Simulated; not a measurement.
Here is an input file for MnBr2, space group P-3m1. Write the same calculation for the Python package.

```yaml
crystal:
  lattice:
    - [3.82, 0.0, 0.0]
    - [-1.91, 3.30821704, 0.0]
    - [0.0, 0.0, 6.19]
  atoms:
    - { symbol: Mn, position: [0.0, 0.0, 0.0] }
    - { symbol: Br, position: [0.3333333333333, 0.6666666666667, 0.25] }
    - { symbol: Br, position: [0.6666666666667, 0.3333333333333, 0.75] }
kpoints:
  mp_grid: { grid: [7, 7, 4] }
hamiltonian:
  xc: pbe
  hubbard: [{ species: Mn, l: d, u_eff: 3.5 }]
magnetization:
  spin_polarized: true
  per_species: { Mn: 4.0 }
scf:
  occupations: { method: fermi_dirac, width: 0.05 }
output:
  forces: true
  stress: true
```

Launched from the shell:
```console
$ dft run input.yaml --threads 1 --pin off --max-ram 3072MiB --backend cpu --events-out ev --progress --plain --runs-dir out
Mn: projections on atomic orbitals take those of the free atom [Ne] 3s2 3p6 3d5 4s2, of charge +0.00 (hamiltonian.pseudopotentials.projection_atoms); the dataset's partial waves leave at most 9.0e-7 of an orbital's norm unspanned inside its sphere
Br: projections on atomic orbitals take those of the free atom [Ar 3d10] 4s2 4p5, of charge +0.00 (hamiltonian.pseudopotentials.projection_atoms); the dataset's partial waves leave at most 2.8e-6 of an orbital's norm unspanned inside its sphere
Engine: dft, x86_64-unknown-linux-gnu
Pseudopotentials: kind: paw
Pseudopotential: Mn, paw, valence charge 15, recommended cutoff 420 eV (normal), Mn.paw
Pseudopotential: Br, paw, valence charge 7, recommended cutoff 420 eV (normal), Br.paw
Functional definition: PBE
  parameter kappa = 0.804
  parameter beta = 0.06672455060314922
  exchange = pbe_x(kappa = kappa, mu = beta*pi^2/3)
  correlation = pbe_c(beta = beta)
Crystal: 3 atoms, lattice volume = 78.225 Å³
Basis set: ecut = 420 eV, 1521 PW (Γ), exchange–correlation on 54×54×90 points (8 copies of the dense FFT grid, shifted against one another)
Bands: 21, of which v1, the nominal top of the filled ones, is band 15 counted from 1 (14 counted from 0)
Symmetry: 12 space group operations
Space group: P-3m1 (ITA 164), of the structure as read, at distance tolerance 4.3e-5 Å
Magnetic group: BNS 164.85 (UNI 1315), of the structure as read, at distance tolerance 4.3e-5 Å
k-points: 28 of 196
Non-local potential: Mn, projectors of the file, l = 0: 3, l = 1: 2, l = 2: 3, l = 3: 1
Non-local potential: Br, projectors of the file, l = 0: 2, l = 1: 2, l = 2: 2
PAW form: soft (Blöchl's): semilocal exchange-correlation on the pseudo side does not see the compensation charge
PAW one-centre angular grid: Mn, 590 points (default); XC on 64 Gauss nodes
PAW one-centre angular grid: Br, 110 points (default); XC on 64 Gauss nodes
Initial density: superposition of atomic densities (chi_scale 0.1, normalization cell, long waves kept (reshape's long-wave potential 0.18 eV rms))
Starting moments: Σ|m| = 4 μB on 1 of 3 sites
Initial wavefunctions: pseudopotential atomic-orbital guess
Functional: x = pbe(κ = 0.804, μ = 0.2195149727645171), c = pbe(β = 0.06672455060314922)
SCF iter   1: F=—  HF=-9475.923723 eV  |F-HF|=—  |Δ(HF+E_count)|=         —  Δρ=3.32e-1 (↑9.68e-2 ↓3.32e-1)  dr2=1.98e2  dr2_m=1.13e1  M=0.470 μB ∫|m|=1.091 μB  β_m=0.30  ethr=3.10e-3  ⟨swp⟩=6.2  Hψ=5792  notcnv=0
preconditioner: auto → Kerker (q_TF=auto, 2.312 Å⁻¹)  [metal: Δε(μ)=0.011 eV  Ē_g=10.089 eV  σ=0.050 eV  W_gap=0.06  n_scr=22 (ndim 8)  ℏωp=19.2 eV  f_vac=0.023  D(μ)=3.00/eV (n_scr^D=22)]
spin=Collinear: Kerker preconditioning applied to the charge; magnetization (m = ρ↑ − ρ↓) channel mixes plain (no charge-response kernel on spin).
SCF iter   2: F=—  HF=-9468.307003 eV  |F-HF|=—  |Δ(HF+E_count)|=    7.62e0  Δρ=1.11e-1 (↑4.72e-2 ↓1.11e-1)  dr2=9.40e0  dr2_m=1.84e0  M=5.000 μB ∫|m|=5.001 μB  β_m=1.00  ethr=3.10e-3  ⟨swp⟩=4.2  Hψ=3662  notcnv=0  defer=32
preconditioner: auto → Resta (q_TF=auto, 2.312 Å⁻¹)  ε∞=4.4  [insulator: Δε(μ)=1.339 eV  Ē_g=10.491 eV  σ=0.050 eV  W_gap=1.00  n_scr=22 (ndim 8)  ℏωp=19.2 eV  f_vac=0.008  D(μ)=0.00/eV (n_scr^D=0)  ε∞_Penn≈4.4]
spin=Collinear: Resta preconditioning applied to the charge; magnetization (m = ρ↑ − ρ↓) channel mixes plain (no charge-response kernel on spin).
SCF iter   3: F=—  HF=-9466.510417 eV  |F-HF|=—  |Δ(HF+E_count)|=    1.80e0  Δρ=4.65e-2 (↑2.52e-2 ↓4.65e-2)  dr2=2.82e0  dr2_m=1.01e-1  M=5.000 μB ∫|m|=5.001 μB  β_m=1.00  ethr=3.10e-3  ⟨swp⟩=3.3  Hψ=2982  notcnv=0  defer=66
SCF iter   4: F=—  HF=-9466.204482 eV  |F-HF|=—  |Δ(HF+E_count)|=   3.06e-1  Δρ=1.34e-2 (↑1.23e-2 ↓1.34e-2)  dr2=1.27e-1  dr2_m=9.94e-2  M=5.000 μB ∫|m|=5.001 μB  β_m=0.30  ethr=3.10e-3  ⟨swp⟩=3.1  Hψ=2830  notcnv=0  defer=92
Mixer restart at iter 4: flushing history
spin-set hold released at iteration 4 (site moments contracting): the magnetisation degrees of freedom join the quasi-Newton model from the next iteration; the mixer history was flushed
SCF iter   5: F=—  HF=-9466.585649 eV  |F-HF|=—  |Δ(HF+E_count)|=   3.81e-1  Δρ=1.04e-2 (↑9.35e-3 ↓1.04e-2)  dr2=7.27e-2  dr2_m=5.93e-2  M=5.000 μB ∫|m|=5.001 μB  β_m=0.65  ethr=4.38e-4  ⟨swp⟩=2.2  Hψ=1700  notcnv=0  defer=92
SCF iter   6: F=—  HF=-9466.976650 eV  |F-HF|=—  |Δ(HF+E_count)|=   3.91e-1  Δρ=2.33e-3 (↑2.33e-3 ↓1.10e-3)  dr2=2.54e-3  dr2_m=1.69e-3  M=5.000 μB ∫|m|=5.001 μB  β_m=0.82  ethr=2.51e-4  ⟨swp⟩=2.8  Hψ=2341  notcnv=0  defer=92
SCF iter   7: F=—  HF=-9466.978449 eV  |F-HF|=—  |Δ(HF+E_count)|=   1.80e-3  Δρ=1.01e-3 (↑1.01e-3 ↓5.83e-4)  dr2=1.42e-3  dr2_m=4.67e-5  M=5.000 μB ∫|m|=5.001 μB  β_m=0.71  ethr=8.76e-6  ⟨swp⟩=2.0  Hψ=2363  notcnv=0  defer=92
SCF iter   8: F=—  HF=-9466.978162 eV  |F-HF|=—  |Δ(HF+E_count)|=   2.87e-4  Δρ=2.87e-4 (↑2.87e-4 ↓1.56e-4)  dr2=1.63e-4  dr2_m=1.00e-5  M=5.000 μB ∫|m|=5.001 μB  β_m=0.83  ethr=4.88e-6  ⟨swp⟩=2.0  Hψ=2084  notcnv=0  defer=92
SCF iter   9: F=—  HF=-9466.978351 eV  |F-HF|=—  |Δ(HF+E_count)|=   1.89e-4  Δρ=5.79e-5 (↑5.79e-5 ↓5.46e-5)  dr2=1.82e-5  dr2_m=6.36e-8  M=5.000 μB ∫|m|=5.001 μB  β_m=0.91  ethr=5.63e-7  ⟨swp⟩=2.0  Hψ=1569  notcnv=0  defer=92
SCF iter  10: F=—  HF=-9466.978392 eV  |F-HF|=—  |Δ(HF+E_count)|=   4.09e-5  Δρ=1.62e-5 (↑1.62e-5 ↓1.41e-5)  dr2=8.00e-7  dr2_m=6.51e-9  M=5.000 μB ∫|m|=5.001 μB  β_m=0.96  ethr=6.28e-8  ⟨swp⟩=2.0  Hψ=1721  notcnv=0  defer=92
iter 11 met the thresholds in force, and the SCF goes on: an eigenvalue changes by 0.11 meV, over its tolerance of 0.06 meV (output.eigenvalues, Limitations)
SCF iter  11: F=-9466.978394 eV  HF=-9466.978394 eV  |F-HF|=6.37e-8  |Δ(HF+E_count)|=   1.60e-6  Δρ=3.42e-6 (↑3.42e-6 ↓2.73e-6)  dr2=3.81e-8  dr2_m=1.32e-9  M=5.000 μB ∫|m|=5.001 μB  β_m=0.94  ethr=3.45e-10  ⟨swp⟩=9.9  Hψ=6845  notcnv=0
iter 12 met the thresholds in force, and the SCF goes on: an eigenvalue changes by 0.11 meV, over its tolerance of 0.06 meV (output.eigenvalues, Limitations)
SCF iter  12: F=-9466.978394 eV  HF=-9466.978394 eV  |F-HF|=6.33e-9  |Δ(HF+E_count)|=   7.38e-8  Δρ=1.87e-6 (↑1.87e-6 ↓1.03e-6)  dr2=5.75e-9  dr2_m=2.22e-10  M=5.000 μB ∫|m|=5.001 μB  β_m=1.00  ethr=1.32e-10  ⟨swp⟩=2.0  Hψ=3735  notcnv=0
Mixer restart at iter 12: flushing history
SCF iter  13: F=-9466.978394 eV  HF=-9466.978394 eV  |F-HF|=8.81e-9  |Δ(HF+E_count)|=   1.17e-8  Δρ=2.45e-6 (↑2.45e-6 ↓1.17e-6)  dr2=8.28e-9  dr2_m=3.63e-10  M=5.000 μB ∫|m|=5.001 μB  ethr=1.98e-11  ⟨swp⟩=1.5  Hψ=3511  notcnv=0
SCF 1 converged in 13 iterations: F = -9466.978394 eV  dr2 = 8.28e-9
  greatest PAW one-centre occupation: 1.003 electrons in one spin orbital (limit 2), on the Mn atom at site 0 (counted from 0), in its partial waves of l = 1
SCF converged after 13 iterations
an eigenvalue changed by more than its tolerance at an iteration that met the thresholds in force, so the SCF went on 2 times, its first undamped step at iteration 12: the last check found none over its tolerance
Magnetization: 5.0000 μB (17.0000 up, 12.0000 down)
Absolute magnetization: 5.0003 μB (∫|ρ↑−ρ↓|, with the PAW one-centre terms)
Spin contamination: 0.0091 ħ² per cell (⟨S²⟩ above its minimum at these occupations)
Per-site moments (μB) at R_I (Å): [(4.540928435226246, 1.111370968691135), (0.06382797477973495, 1.111370968691135), (0.06382797477973531, 1.111370968691135)]
Free energy (F): -9466.978394 eV
Harris-Foulkes:  -9466.978394 eV  (|F-HF|=8.81e-9)
Internal energy: -9466.978394 eV  (E = F + TS)
E sigma→0 (E₀):  -9466.978394 eV
Fermi energy:    6.319366 eV
--- Per-component energies (eV) ---
  E_band       = -406.713808
  E_kinetic    = 564.108053
  E_local      = -3570.294729  (includes V_loc(G=0)·N_el)
  E_nonlocal   = 395.060501
  E_hartree    = 1446.972147
  E_xc         = -639.022804
  E_vxc        = -347.717497  (∫ρ·V_xc dr)
  E_hubbard    = 0.451451  (on-site DFT+U / exact-exchange correction)
  E_vhub       = -8.306525  (the Hubbard potential's part of the band-sum identity)
  E_paw        = -5801.244542  (= ΣΔE_a)
  E_vpaw       = -333.513772  (= ΣTr[D̂ρ^β])
  E_aug_tail   = -0.000010  (compensation charges beyond the density's cutoff)
  E_ewald      = -1863.008460
  E_smearing   = -0.000000  (= −TS)
  E_closure    = 0.000000  (closes the sum)
  Σ components = -9466.978394   (vs F -9466.978394, Δ=0.00e0)
--- Forces (eV/Å), atoms counted from 1 ---
  atom   1  Mn     0.00000000    -0.00000000     0.00000000
  atom   2  Br    -0.00000000     0.00000000    -0.03129538
  atom   3  Br     0.00000000    -0.00000000     0.03129538
  max |Σ_I F_I| component: 1.85e-17 eV/Å
--- Stress (GPa, compression-positive) ---
        2.959460       0.000000       0.000000
       -0.000000       2.959460       0.000000
        0.000000       0.000000       2.214497
  P = ⅓ Tr σ = 2.7111 GPa (27.111 kbar)
Occupation matrices written to <dir>
```

`scf_mnbr2.py`:
```python
# -*- coding: utf-8 -*-
"""Single point of MnBr2."""

import dft as az
import numpy as np

vectors = np.array([
    [3.82, 0.0, 0.0],
    [-1.91, 3.30821704, 0.0],
    [0.0, 0.0, 6.19],
])
cell = (
    az.Lattice.of(vectors)
    .atom("Mn", [0.0, 0.0, 0.0])
    .atom("Br", [1 / 3, 2 / 3, 0.25])
    .atom("Br", [2 / 3, 1 / 3, 0.75])
    .moments(Mn=4)
)

# functional, basis and sampling
setup = (
    cell.calculation()
    .spin("collinear")
    .kpoints(7, 7, 4)
    .hubbard("Mn", "d", u_eff=3.5)
    .occupations("fermi_dirac", width=0.05)
    .functional("PBE")
    .stress()
    .forces()
)
session = setup.session()
planned = session.plan(threads=1)
out = planned.execute()
summary = out.report

for key in ("converged", "n_iterations", "n_electrons", "n_kpoints", "n_pw", "n_symmetry_ops", "free_energy_ev", "fermi_energy_ev"):
    print(f"{key:18s} {summary[key]}")

# the stress is positive in compression
print("pressure by term (GPa)")
for term, tensor in summary["stress_terms_gpa"].items():
    print(f"  {term:28s} {np.trace(np.array(tensor)) / 3:12.3f}")
print(f"  {'total':28s} {np.trace(np.array(summary['stress_gpa'])) / 3:12.3f}")

# forces, one row an atom
print("forces (eV/A)")
for site, force in zip(out.lattice.sites, summary["forces_ev_ang"]):
    print(f"  {site.symbol:2s} {force[0]:9.4f} {force[1]:9.4f} {force[2]:9.4f}")
```

`python scf_mnbr2.py` gives:
```text
DeckWarning: basis.ecutwfc = 420 eV, auto-derived from the records' recommended cutoffs: set by Mn (normal level)
converged          True
n_iterations       13
n_electrons        29.0
n_kpoints          28
n_pw               1521
n_symmetry_ops     12
free_energy_ev     -9466.978394089623
fermi_energy_ev    6.319366114884032
pressure by term (GPa)
  kinetic                           770.253
  hartree                           987.873
  ewald                           -1271.909
  local_pseudopotential            -543.789
  nonlocal_pseudopotential          203.892
  augmentation                      100.216
  nlcc                             -800.193
  hubbard                           -23.709
  exx                                 0.000
  electric_field                      0.000
  mag_constraint                      0.000
  xc                                580.048
  dispersion                          0.000
  external_charges                    0.000
  augmentation_tail                   0.000
  scf_correction                      0.001
  pulay_correction                    0.027
  total                               2.711
forces (eV/A)
  Mn   -0.0000   -0.0000    0.0000
  Br    0.0000    0.0000   -0.0313
  Br    0.0000   -0.0000    0.0313
```
(Warnings from the package without file and line.)

Caveats:
- Total energies depend on the potentials; only differences at equal settings carry meaning. A total without «per atom» is that of the cell as typed.
- The magnetic order follows from the starting moments and needn't be the lowest.
- Only differences from the Fermi energy are physical; the zero of the scale is a convention.
- Of the deposited cell: the entry's cell lengths or inner coordinates differ somewhat from later room-temperature determinations.
- Pressure is positive in compression.
- An opening on this mesh may only mean that it misses a point where bands touch.
- The structure is a deposited one; some such entries were measured under pressure or heat, so a shift against it needn't be the functional's error alone.

(A comment or docstring line of the script was reworded after the run, the code is as it ran; lines on the test bed's own set-up are left out of the output.)

Run times: 3 timed runs behind this (inputs of 3 atoms) took 18 to 19 s of wall time each, on one thread (processor not recorded). The program was a development build.
